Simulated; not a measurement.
## TaRu under changes of volume

One of the cells (16.185 Å³/atom); the others are scaled copies at fixed shape and fractional positions:

```
Ta Ru
1.0
     3.18700    0.00000    0.00000
     0.00000    3.18700    0.00000
     0.00000    0.00000    3.18700
Ta Ru
1 1
Direct
  0.50000 0.50000 0.50000
  0.00000 0.00000 0.00000
```

| Quantity | Value |
| --- | --- |
| Program | unnamed code |
| Functional | r2SCAN |
| Potentials or basis | built-in PAW |
| Cutoff | 500 eV (not typed: the program's choice for these potentials) |
| k mesh | 8 × 8 × 8 |
| Occupations | fermi-dirac, width 0.05 eV |
| Spin | no spin polarisation |

```csv
volume (Å³/atom),energy over the lowest point (meV/atom),pressure (GPa)
15.214,12.45,9.3
15.538,0.27,3.1
15.861,0.00,-2.5
16.185,10.38,-7.4
16.509,?,?
16.833,58.64,-15.9
17.156,94.64,-19.5
```

**Question.** What does the run at 16.509 Å³/atom give?

**Answer.** Energy over the lowest point 30.25 meV/atom; pressure -11.9 GPa.

Worked out: A Birch-Murnaghan fit of order 3 (a polynomial in V^(-2/3)) to the other rows has its minimum at 15.71 Å³/atom with B0 = V·E''(V) = 269 GPa and B' = 4.4. It gives 30.24 meV/atom at 16.509 Å³/atom, against the run's 30.25, and -dE/dV = -12.0 GPa, against -11.9.

Energies are extrapolated to zero smearing.

Caveats: the PAW data sets come from PBE, with cores solved anew for the run's functional, which leaves a small shift of forces and pressure.

Time and hardware: 7 timed runs behind this (r2SCAN single point; inputs of 2 atoms) took 9.2 to 11 s of wall time each (median 11 s), on 2 threads of Intel Xeon at 2.5 GHz (Skylake/Cascade Lake). Launch command: `dft run input.yaml --threads 2 --pin off --max-ram 5632MiB --backend cpu --events-out ev --progress --plain --runs-dir out`. The hosts were shared with other jobs. The program was a development build.
